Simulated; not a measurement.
RbCl, DFT, LDA, all-electron LAPW, scalar-relativistic, run on 1 thread of Arm Neoverse V1 on a shared host.

The cell is COD entry 1011313, as deposited and not checked against the literature; nothing was relaxed. The listed cell was then made from it by scaling, straining or moving an atom.

Command: `dft run input.yaml --threads 1 --pin off --max-ram 3072MiB --backend cpu --events-out ev --progress --plain --runs-dir out`

```yaml
crystal:
  lattice:
    - [3.742, 0.03742, 0.03742]
    - [0.03742, 3.742, 0.03742]
    - [0.03742, 0.03742, 3.742]
  atoms:
    - { symbol: Rb, position: [0.0, 0.0, 0.0] }
    - { symbol: Cl, position: [0.5, 0.5, 0.5] }
kpoints:
  mp_grid: { grid: [7, 7, 7] }
  band_path:
    path:
      - [0.0, 0.0, 0.0]
      - [0.5, 0.5, 0.5]
      - [0.5193194925, 0.4806805075, 0.5]
      - [0.5, -0.4806805075, 0.4806805075]
      - [0.5, 0.0, 0.0]
      - [0.0, 0.0, 0.0]
      - [0.4903402537, -0.4903402537, 0.0]
      - [0.5096597463, 0.0, 0.4903402537]
      - [0.5, 0.0, 0.5]
    npoints: 5
scf:
  occupations: { method: fermi_dirac, width: 0.02 }
hamiltonian:
  xc: lda
  pseudopotentials: { kind: all_electron, lapw: { basis_error: 0.00025 } }
output:
  forces: true
  stress: true
  eigenvalues: true
```

(1) How large is the problem that the program sets up?

(2) About how long does it take, and how much memory does it use?

Results:

(1) 44 irreducible k-points, 251 plane waves at Γ, 24 bands.

(2) 12 s of wall time for 8 SCF iterations, with a peak of 0.29 GiB. Times on shared machines scatter by tens of per cent.
